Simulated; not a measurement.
# VPbO3: relaxing cell and atoms

The start is VPbO3, a database entry, slightly rescaled. Where does it settle when we relax cell and atoms, and what is it like there?

Computed, not measured: unnamed code, DFT, r2SCAN, with U_eff = 3.05 eV on V d, collinear spin, plane waves, PAW.

**The experiment to reproduce.**

From “Frustrated spin-1/2 square lattice in the layered perovskite PbVO(3)”, 2008, arxiv:0801.1434, for a powder of VPbO3: lattice constant a 3.8001 Å.

How close the calculation comes is told below.

## (1) The system as given

It takes space group P4mm (No. 99, tetragonal). Conventional cell: a = 3.862 Å, b = 3.862 Å, c = 4.722 Å, α = 90.00°, β = 90.00°, γ = 90.00°. Around Pb (site symmetry 4mm) lie 4 O at 2.42 Å. Around V (site symmetry 4mm) lie 5 O at 1.70 to 2.02 Å. O (site symmetry 4mm) is surrounded by 1 V at 1.70 Å. Around O (site symmetry 2mm) lie 2 V at 2.02 Å and 2 Pb at 2.42 Å.

Its coordinates follow in the input file.

The first density is read from a saved solution for the starting cell.

## (2) The relaxation

The input, input.yaml:

```yaml
crystal:
  lattice:
    - [3.86244618, 0.0, 4.72221415]
    - [0.0, 3.86244618, 0.0]
    - [3.86244618, 0.0, -4.72221415]
  atoms:
    - { symbol: Pb, position: [0.0, 0.0, 0.0] }
    - { symbol: Pb, position: [0.5, 0.0, 0.5] }
    - { symbol: V, position: [0.03385, 0.5, 0.46615] }
    - { symbol: V, position: [0.53385, 0.5, 0.96615] }
    - { symbol: O, position: [0.35435, 0.5, 0.14565] }
    - { symbol: O, position: [0.85435, 0.5, 0.64565] }
    - { symbol: O, position: [0.09595, 0.0, 0.40405] }
    - { symbol: O, position: [0.59595, 0.0, 0.90405] }
    - { symbol: O, position: [0.34595, 0.5, 0.65405] }
    - { symbol: O, position: [0.84595, 0.5, 0.15405] }
  symmetry: { detect: false, time_reversal: true }
kpoints:
  mp_grid: { grid: [3, 5, 3], shift: [0, 0, 0] }
magnetization:
  spin_polarized: true
scf:
  occupations: { method: fermi_dirac }
  lower_state_search: "off"
hamiltonian:
  pseudopotentials: { kind: paw }
  xc: r2scan
  hubbard:
    projectors: all-electron-ortho-atomic
    sites: [{ species: V, l: d, u_eff: 3.05 }]
basis:
  ecutwfc: 500
  fft_grid_basis: typed
relax:
  max_steps: 80
  cell: { p_target: 0.0 }
output:
  forces: true
  stress: true
  eigenvalues: true
  bader: false
  populations: true
  elf: true
  write_potential: true
  volumetric_format: npy
  dos:
    e_range: [-12, 8]
    de: 0.05
    projected: { site_lists: { O: [O], Pb: [Pb], V: [V] } }
checkpoint:
  read: saved_state
```

Command:

```bash
dft run input.yaml --threads 2 --pin off --max-ram 4096MiB --backend cpu --events-out ev --progress --plain --runs-dir out
```

Output:

```text
Warning: RAYON_NUM_THREADS=2 ignored (pool sized by the plan → 2); use --threads N
Pb: projections on atomic orbitals take those of the free atom [Xe 4f14] 5d10 6s2 6p2, of charge +0.00 (hamiltonian.pseudopotentials.projection_atoms); the dataset's partial waves leave at most 2.1e-5 of an orbital's norm unspanned inside its sphere
V: projections on atomic orbitals take those of the free atom [Ne] 3s2 3p6 3d3 4s2, of charge +0.00 (hamiltonian.pseudopotentials.projection_atoms); the dataset's partial waves leave at most 5.8e-7 of an orbital's norm unspanned inside its sphere
O: projections on atomic orbitals take those of the free atom [He] 2s2 2p4, of charge +0.00 (hamiltonian.pseudopotentials.projection_atoms); the dataset's partial waves leave at most 1.9e-8 of an orbital's norm unspanned inside its sphere
band count auto-derived: 58 (N_el = 90.0; filled up to band 45; 55 by the electrons, moments and atoms)
the start keeps a symmetry that the run doesn't impose, so 10 atoms are moved at random by 1.00e-2 Å, to let the relaxation leave a saddle point. relax.escape_saddle: false keeps them in place
Engine: dft, aarch64-unknown-linux-gnu
Pseudopotentials: kind: paw
Pseudopotential: Pb, paw, valence charge 14, recommended cutoff 500 eV (meta_gga), Pb.paw
Pseudopotential: V, paw, valence charge 13, recommended cutoff 500 eV (meta_gga), V.paw
Pseudopotential: O, paw, valence charge 6, recommended cutoff 500 eV (meta_gga), O.paw
Functional definition: r2SCAN
  parameter k0 = 0.174
  parameter k1 = 0.065
  parameter a1 = 4.9479
  exchange = r2scan_x(k0 = k0, k1 = k1, a1 = a1)
  correlation = r2scan_c
Crystal: 10 atoms, lattice volume = 140.897 Å³
Basis set: ecut = 500 eV, 3537 PW (Γ), exchange–correlation on 180×120×180 points (64 copies of the dense FFT grid, shifted against one another)
Bands: 58, of which v1, the nominal top of the filled ones, is band 45 counted from 1 (44 counted from 0)
Symmetry: 1 space group operations
k-points: 23 of 45 (time reversal used)
Non-local potential: Pb, projectors of the file, l = 0: 2, l = 1: 2, l = 2: 2, l = 3: 2
Non-local potential: V, projectors of the file, l = 0: 3, l = 1: 2, l = 2: 3, l = 3: 1
Non-local potential: O, projectors of the file, l = 0: 2, l = 1: 2, l = 2: 1
PAW form: soft (Blöchl's): semilocal exchange-correlation on the pseudo side does not see the compensation charge
PAW frozen core: Pb, regenerated for the run's functional (the file was generated under x = pbe(κ = 0.804, μ = 0.2195149727645171), c = pbe(β = 0.06672455060314922))
PAW frozen core: V, regenerated for the run's functional (the file was generated under x = pbe(κ = 0.804, μ = 0.2195149727645171), c = pbe(β = 0.06672455060314922))
PAW frozen core: O, regenerated for the run's functional (the file was generated under x = pbe(κ = 0.804, μ = 0.2195149727645171), c = pbe(β = 0.06672455060314922))
PAW one-centre angular grid: Pb, 590 points (default); XC on 160 Gauss nodes
PAW one-centre angular grid: V, 590 points (default); XC on 160 Gauss nodes
PAW one-centre angular grid: O, 302 points (default); XC on 160 Gauss nodes
Initial density: read from a saved state, or passed on in memory by an earlier SCF of this step, an earlier step, the calling program or the single point that the run made first
Initial wavefunctions: pseudopotential atomic-orbital guess
Functional: x = r2scan, c = r2scan; τ floored in thin density (d = 2e-4 eV/Å³)
iter 1 solved again at ethr=5.40e-6 eV; its pass at ethr=3.10e-3 eV (dr2=4.86e-3 eV) is discarded
SCF iter   1: F=-33087.848258 eV  HF=-33087.393987 eV  |F-HF|=4.54e-1  |Δ(HF+E_count)|=         —  Δρ=4.44e-3 (↑4.44e-3 ↓4.44e-3)  dr2=5.05e-3  dr2_τ=7.14e-3  dr2_m=1.05e-2  M=0.000 μB ∫|m|=2.729 μB  β_m=0.30  ethr=5.40e-6  ⟨swp⟩=2.0  Hψ=15472  notcnv=0
preconditioner: auto → Resta (q_TF=auto, 2.532 Å⁻¹)  ε∞=5.0  [insulator: Δε(μ)=2.157 eV  Ē_g=13.452 eV  σ=0.100 eV  W_gap=1.00  n_scr=38 (ndim 8)  ℏωp=26.9 eV  f_vac=0.025  D(μ)=0.00/eV (n_scr^D=0)  ε∞_Penn≈5.0]
spin=Collinear: Resta preconditioning applied to the charge; magnetization (m = ρ↑ − ρ↓) channel mixes plain (no charge-response kernel on spin).
SCF iter   2: F=-33087.864899 eV  HF=-33087.788198 eV  |F-HF|=7.67e-2  |Δ(HF+E_count)|=   3.94e-1  Δρ=3.21e-3 (↑3.21e-3 ↓3.21e-3)  dr2=2.31e-3  dr2_τ=3.46e-3  dr2_m=5.51e-3  M=-0.000 μB ∫|m|=2.731 μB  β_m=0.63  ethr=5.40e-6  ⟨swp⟩=2.0  Hψ=5520  notcnv=0
SCF iter   3: F=-33087.864138 eV  HF=-33087.868071 eV  |F-HF|=3.93e-3  |Δ(HF+E_count)|=   7.99e-2  Δρ=1.15e-3 (↑1.15e-3 ↓1.15e-3)  dr2=6.30e-3  dr2_τ=2.46e-4  dr2_m=1.10e-4  M=0.000 μB ∫|m|=2.724 μB  β_m=0.49  ethr=2.56e-6  ⟨swp⟩=2.0  Hψ=5520  notcnv=0
SCF iter   4: F=-33087.868664 eV  HF=-33087.868627 eV  |F-HF|=3.69e-5  |Δ(HF+E_count)|=   5.57e-4  Δρ=1.78e-4 (↑1.78e-4 ↓1.78e-4)  dr2=1.55e-4  dr2_τ=8.93e-6  dr2_m=4.05e-6  M=0.000 μB ∫|m|=2.729 μB  β_m=0.43  ethr=2.56e-6  ⟨swp⟩=2.0  Hψ=4534  notcnv=0
SCF iter   5: F=-33087.868744 eV  HF=-33087.868730 eV  |F-HF|=1.39e-5  |Δ(HF+E_count)|=   1.03e-4  Δρ=9.16e-5 (↑9.16e-5 ↓9.16e-5)  dr2=3.87e-5  dr2_τ=1.54e-6  dr2_m=2.25e-6  M=-0.000 μB ∫|m|=2.729 μB  β_m=0.60  ethr=1.72e-7  ⟨swp⟩=2.2  Hψ=3872  notcnv=0
SCF iter   6: F=-33087.868756 eV  HF=-33087.868754 eV  |F-HF|=2.05e-6  |Δ(HF+E_count)|=   2.34e-5  Δρ=3.65e-5 (↑3.65e-5 ↓3.65e-5)  dr2=6.64e-6  dr2_τ=2.20e-7  dr2_m=5.13e-7  M=0.000 μB ∫|m|=2.729 μB  β_m=0.80  ethr=4.30e-8  ⟨swp⟩=2.2  Hψ=3672  notcnv=0
SCF iter   7: F=-33087.868759 eV  HF=-33087.868759 eV  |F-HF|=3.55e-7  |Δ(HF+E_count)|=   5.21e-6  Δρ=1.27e-5 (↑1.27e-5 ↓1.27e-5)  dr2=9.78e-7  dr2_τ=2.45e-8  dr2_m=3.09e-8  M=-0.000 μB ∫|m|=2.729 μB  β_m=0.79  ethr=7.38e-9  ⟨swp⟩=2.2  Hψ=4114  notcnv=0
SCF iter   8: F=-33087.868759 eV  HF=-33087.868759 eV  |F-HF|=5.02e-8  |Δ(HF+E_count)|=   5.32e-8  Δρ=5.50e-6 (↑5.50e-6 ↓5.37e-6)  dr2=1.40e-7  dr2_τ=5.24e-9  dr2_m=4.20e-9  M=0.000 μB ∫|m|=2.730 μB  β_m=0.76  ethr=1.09e-9  ⟨swp⟩=2.0  Hψ=4351  notcnv=0
SCF iter   9: F=-33087.868759 eV  HF=-33087.868759 eV  |F-HF|=9.39e-10  |Δ(HF+E_count)|=   7.65e-9  Δρ=2.68e-6 (↑2.51e-6 ↓2.68e-6)  dr2=3.52e-8  dr2_τ=1.03e-9  dr2_m=1.09e-9  M=-0.000 μB ∫|m|=2.730 μB  ethr=1.11e-10  ⟨swp⟩=9.1  Hψ=14788  notcnv=0
SCF 1 converged in 9 iterations: F = -33087.868759 eV  dr2 = 3.52e-8
Initial density: handed on by an earlier stage of this run
Initial wavefunctions: those handed on with the density
iter 1 solved again at ethr=2.62e-6 eV; its pass at ethr=3.10e-3 eV (dr2=2.35e-3 eV) is discarded
SCF iter   1: F=-33087.857984 eV  HF=-33087.845155 eV  |F-HF|=1.28e-2  |Δ(HF+E_count)|=         —  Δρ=1.52e-3 (↑1.52e-3 ↓1.37e-3)  dr2=2.43e-3  dr2_τ=1.14e-2  dr2_m=1.51e-3  M=0.000 μB ∫|m|=2.732 μB  β_m=0.30  ethr=2.62e-6  ⟨swp⟩=2.0  Hψ=11259  notcnv=0
preconditioner: auto → Resta (q_TF=auto, 2.532 Å⁻¹)  ε∞=5.0  [insulator: Δε(μ)=2.124 eV  Ē_g=13.439 eV  σ=0.100 eV  W_gap=1.00  n_scr=38 (ndim 8)  ℏωp=26.9 eV  f_vac=0.024  D(μ)=0.00/eV (n_scr^D=0)  ε∞_Penn≈5.0]
spin=Collinear: Resta preconditioning applied to the charge; magnetization (m = ρ↑ − ρ↓) channel mixes plain (no charge-response kernel on spin).
SCF iter   2: F=-33087.859297 eV  HF=-33087.858358 eV  |F-HF|=9.39e-4  |Δ(HF+E_count)|=   1.32e-2  Δρ=1.07e-3 (↑1.07e-3 ↓9.77e-4)  dr2=1.03e-3  dr2_τ=6.66e-5  dr2_m=8.04e-4  M=0.000 μB ∫|m|=2.732 μB  β_m=0.58  ethr=2.62e-6  ⟨swp⟩=2.0  Hψ=4922  notcnv=0
SCF iter   3: F=-33087.859340 eV  HF=-33087.859574 eV  |F-HF|=2.34e-4  |Δ(HF+E_count)|=   1.22e-3  Δρ=3.74e-4 (↑3.46e-4 ↓3.74e-4)  dr2=4.72e-4  dr2_τ=1.58e-5  dr2_m=4.86e-5  M=0.000 μB ∫|m|=2.732 μB  β_m=0.56  ethr=1.14e-6  ⟨swp⟩=2.0  Hψ=4917  notcnv=0
SCF iter   4: F=-33087.859582 eV  HF=-33087.859650 eV  |F-HF|=6.80e-5  |Δ(HF+E_count)|=   7.57e-5  Δρ=1.68e-4 (↑1.44e-4 ↓1.68e-4)  dr2=1.24e-4  dr2_τ=3.27e-6  dr2_m=2.42e-6  M=0.000 μB ∫|m|=2.733 μB  β_m=0.48  ethr=5.24e-7  ⟨swp⟩=2.1  Hψ=4609  notcnv=0
SCF iter   5: F=-33087.859652 eV  HF=-33087.859649 eV  |F-HF|=3.05e-6  |Δ(HF+E_count)|=   1.10e-6  Δρ=7.70e-5 (↑7.70e-5 ↓7.69e-5)  dr2=2.13e-5  dr2_τ=4.24e-7  dr2_m=1.16e-6  M=0.000 μB ∫|m|=2.733 μB  β_m=0.74  ethr=1.37e-7  ⟨swp⟩=1.6  Hψ=2919  notcnv=0
SCF iter   6: F=-33087.859647 eV  HF=-33087.859647 eV  |F-HF|=3.56e-7  |Δ(HF+E_count)|=   1.28e-6  Δρ=3.57e-5 (↑3.57e-5 ↓3.19e-5)  dr2=3.34e-6  dr2_τ=1.31e-7  dr2_m=4.36e-7  M=0.000 μB ∫|m|=2.733 μB  β_m=0.81  ethr=2.36e-8  ⟨swp⟩=2.0  Hψ=4094  notcnv=0
SCF iter   7: F=-33087.859650 eV  HF=-33087.859651 eV  |F-HF|=3.49e-7  |Δ(HF+E_count)|=   3.34e-6  Δρ=2.59e-5 (↑2.59e-5 ↓2.43e-5)  dr2=1.88e-6  dr2_τ=5.77e-8  dr2_m=2.09e-7  M=0.000 μB ∫|m|=2.733 μB  β_m=0.90  ethr=3.71e-9  ⟨swp⟩=2.0  Hψ=4715  notcnv=0
SCF iter   8: F=-33087.859651 eV  HF=-33087.859653 eV  |F-HF|=1.55e-6  |Δ(HF+E_count)|=   2.34e-6  Δρ=2.60e-5 (↑2.60e-5 ↓2.04e-5)  dr2=2.50e-6  dr2_τ=4.80e-8  dr2_m=1.07e-7  M=0.000 μB ∫|m|=2.734 μB  β_m=0.89  ethr=2.09e-9  ⟨swp⟩=2.0  Hψ=4715  notcnv=0
SCF iter   9: F=-33087.859653 eV  HF=-33087.859654 eV  |F-HF|=1.23e-6  |Δ(HF+E_count)|=   9.86e-7  Δρ=2.07e-5 (↑2.07e-5 ↓1.58e-5)  dr2=1.71e-6  dr2_τ=3.33e-8  dr2_m=5.31e-8  M=0.000 μB ∫|m|=2.733 μB  β_m=0.80  ethr=2.09e-9  ⟨swp⟩=2.0  Hψ=4689  notcnv=0
SCF iter  10: F=-33087.859654 eV  HF=-33087.859654 eV  |F-HF|=2.50e-8  |Δ(HF+E_count)|=   4.74e-7  Δρ=6.93e-6 (↑6.93e-6 ↓5.89e-6)  dr2=1.32e-7  dr2_τ=3.51e-9  dr2_m=1.28e-8  M=0.000 μB ∫|m|=2.734 μB  β_m=0.84  ethr=1.90e-9  ⟨swp⟩=2.2  Hψ=4728  notcnv=0
SCF iter  11: F=-33087.859655 eV  HF=-33087.859655 eV  |F-HF|=2.30e-8  |Δ(HF+E_count)|=   1.95e-7  Δρ=3.64e-6 (↑3.64e-6 ↓3.26e-6)  dr2=4.74e-8  dr2_τ=1.61e-9  dr2_m=3.21e-9  M=0.000 μB ∫|m|=2.734 μB  ethr=1.11e-10  ⟨swp⟩=9.7  Hψ=16408  notcnv=0
SCF 2 converged in 11 iterations: F = -33087.859655 eV  dr2 = 4.74e-8
relax step   1: F+E_penalty+E_count = -33087.85965463 eV  Δ(F+E_penalty+E_count) = +0.000e0 eV  max|allowed force component| = 1.611e0 eV/Å  Δτ_max = 0.0000 Å  P = -6.085 GPa  Ω = 140.897 Å³  (11 SCF iters, dr2 threshold 1.00e-7 eV, accepted)
Crystal: 10 atoms, lattice volume = 134.621 Å³
Basis set: ecut = 500 eV, 3413 PW (Γ), exchange–correlation on 180×120×180 points (64 copies of the dense FFT grid, shifted against one another)
iter 1 solved again at ethr=4.50e-5 eV; its pass at ethr=3.10e-3 eV (dr2=4.05e-2 eV) is discarded
SCF iter   1: F=-33087.962686 eV  HF=-33087.797795 eV  |F-HF|=1.65e-1  |Δ(HF+E_count)|=         —  Δρ=4.10e-3 (↑4.08e-3 ↓4.10e-3)  dr2=4.06e-2  dr2_τ=7.46e-2  dr2_m=8.16e-3  M=0.000 μB ∫|m|=2.677 μB  β_m=0.30  ethr=4.50e-5  ⟨swp⟩=1.5  Hψ=14933  notcnv=0
preconditioner: auto → Resta (q_TF=auto, 2.551 Å⁻¹)  ε∞=5.0  [insulator: Δε(μ)=2.140 eV  Ē_g=13.681 eV  σ=0.100 eV  W_gap=1.00  n_scr=34 (ndim 8)  ℏωp=27.5 eV  f_vac=0.010  D(μ)=0.00/eV (n_scr^D=0)  ε∞_Penn≈5.0]
spin=Collinear: Resta preconditioning applied to the charge; magnetization (m = ρ↑ − ρ↓) channel mixes plain (no charge-response kernel on spin).
SCF iter   2: F=-33087.977693 eV  HF=-33087.981253 eV  |F-HF|=3.56e-3  |Δ(HF+E_count)|=   1.83e-1  Δρ=2.93e-3 (↑2.90e-3 ↓2.93e-3)  dr2=1.93e-2  dr2_τ=4.36e-4  dr2_m=4.27e-3  M=0.000 μB ∫|m|=2.662 μB  β_m=0.62  ethr=4.50e-5  ⟨swp⟩=2.0  Hψ=5520  notcnv=0
SCF iter   3: F=-33087.973654 eV  HF=-33087.986873 eV  |F-HF|=1.32e-2  |Δ(HF+E_count)|=   5.62e-3  Δρ=1.71e-3 (↑1.68e-3 ↓1.71e-3)  dr2=1.59e-2  dr2_τ=3.48e-4  dr2_m=8.81e-5  M=0.000 μB ∫|m|=2.655 μB  β_m=0.50  ethr=2.15e-5  ⟨swp⟩=2.0  Hψ=4550  notcnv=0
SCF iter   4: F=-33087.984755 eV  HF=-33087.984897 eV  |F-HF|=1.42e-4  |Δ(HF+E_count)|=   1.98e-3  Δρ=5.55e-4 (↑5.55e-4 ↓5.55e-4)  dr2=8.41e-4  dr2_τ=1.98e-5  dr2_m=1.02e-4  M=0.000 μB ∫|m|=2.646 μB  β_m=0.69  ethr=1.76e-5  ⟨swp⟩=1.1  Hψ=2856  notcnv=0
SCF iter   5: F=-33087.985046 eV  HF=-33087.985139 eV  |F-HF|=9.31e-5  |Δ(HF+E_count)|=   2.42e-4  Δρ=2.48e-4 (↑2.48e-4 ↓2.37e-4)  dr2=2.01e-4  dr2_τ=8.92e-6  dr2_m=2.25e-5  M=0.000 μB ∫|m|=2.640 μB  β_m=0.70  ethr=9.35e-7  ⟨swp⟩=2.0  Hψ=4462  notcnv=0
SCF iter   6: F=-33087.985124 eV  HF=-33087.985155 eV  |F-HF|=3.08e-5  |Δ(HF+E_count)|=   1.60e-5  Δρ=1.40e-4 (↑1.40e-4 ↓1.35e-4)  dr2=5.71e-5  dr2_τ=1.80e-6  dr2_m=9.62e-6  M=0.000 μB ∫|m|=2.637 μB  β_m=0.77  ethr=2.23e-7  ⟨swp⟩=2.0  Hψ=4230  notcnv=0
SCF iter   7: F=-33087.985155 eV  HF=-33087.985163 eV  |F-HF|=7.60e-6  |Δ(HF+E_count)|=   7.96e-6  Δρ=7.91e-5 (↑7.91e-5 ↓6.65e-5)  dr2=1.38e-5  dr2_τ=4.68e-7  dr2_m=3.23e-6  M=0.000 μB ∫|m|=2.634 μB  β_m=0.80  ethr=6.35e-8  ⟨swp⟩=2.0  Hψ=4300  notcnv=0
SCF iter   8: F=-33087.985168 eV  HF=-33087.985168 eV  |F-HF|=5.89e-7  |Δ(HF+E_count)|=   4.65e-6  Δρ=2.97e-5 (↑2.60e-5 ↓2.97e-5)  dr2=1.24e-6  dr2_τ=4.99e-8  dr2_m=5.27e-7  M=0.000 μB ∫|m|=2.632 μB  β_m=0.90  ethr=1.54e-8  ⟨swp⟩=2.0  Hψ=4551  notcnv=0
SCF iter   9: F=-33087.985167 eV  HF=-33087.985171 eV  |F-HF|=4.69e-6  |Δ(HF+E_count)|=   3.58e-6  Δρ=3.77e-5 (↑3.77e-5 ↓2.73e-5)  dr2=5.75e-6  dr2_τ=1.07e-7  dr2_m=1.32e-7  M=0.000 μB ∫|m|=2.630 μB  β_m=0.90  ethr=1.11e-9  ⟨swp⟩=12.2  Hψ=19465  notcnv=0
SCF iter  10: F=-33087.985171 eV  HF=-33087.985172 eV  |F-HF|=1.90e-7  |Δ(HF+E_count)|=   2.72e-7  Δρ=1.34e-5 (↑1.34e-5 ↓8.73e-6)  dr2=4.64e-7  dr2_τ=8.62e-9  dr2_m=4.78e-8  M=0.000 μB ∫|m|=2.630 μB  ethr=1.11e-9  ⟨swp⟩=8.0  Hψ=17820  notcnv=0
SCF 3 converged in 10 iterations: F = -33087.985171 eV  dr2 = 4.64e-7
relax step   2: F+E_penalty+E_count = -33087.98517131 eV  Δ(F+E_penalty+E_count) = -1.255e-1 eV  max|allowed force component| = 7.373e-1 eV/Å  Δτ_max = 0.0427 Å  P = -0.613 GPa  Ω = 134.621 Å³  energy of the carried Pulay correction = +2.956e-3 eV  (10 SCF iters, dr2 threshold 1.00e-6 eV, accepted)
Crystal: 10 atoms, lattice volume = 136.455 Å³
Basis set: ecut = 500 eV, 3453 PW (Γ), exchange–correlation on 180×120×180 points (64 copies of the dense FFT grid, shifted against one another)
iter 1 solved again at ethr=4.57e-5 eV; its pass at ethr=3.10e-3 eV (dr2=4.11e-2 eV) is discarded
SCF iter   1: F=-33087.981725 eV  HF=-33087.833015 eV  |F-HF|=1.49e-1  |Δ(HF+E_count)|=         —  Δρ=3.38e-3 (↑3.38e-3 ↓3.37e-3)  dr2=4.11e-2  dr2_τ=9.23e-2  dr2_m=2.78e-3  M=0.000 μB ∫|m|=2.641 μB  β_m=0.30  ethr=4.57e-5  ⟨swp⟩=1.1  Hψ=14278  notcnv=0
preconditioner: auto → Resta (q_TF=auto, 2.545 Å⁻¹)  ε∞=5.0  [insulator: Δε(μ)=2.186 eV  Ē_g=13.733 eV  σ=0.100 eV  W_gap=1.00  n_scr=34 (ndim 8)  ℏωp=27.3 eV  f_vac=0.023  D(μ)=0.00/eV (n_scr^D=0)  ε∞_Penn≈5.0]
spin=Collinear: Resta preconditioning applied to the charge; magnetization (m = ρ↑ − ρ↓) channel mixes plain (no charge-response kernel on spin).
```

[end of part 1 of 2]

Run time: the run behind this (10 atoms in its input) took 10 min of wall time on 2 threads of Arm Neoverse V2. The host was shared with other jobs. The program was a development build.
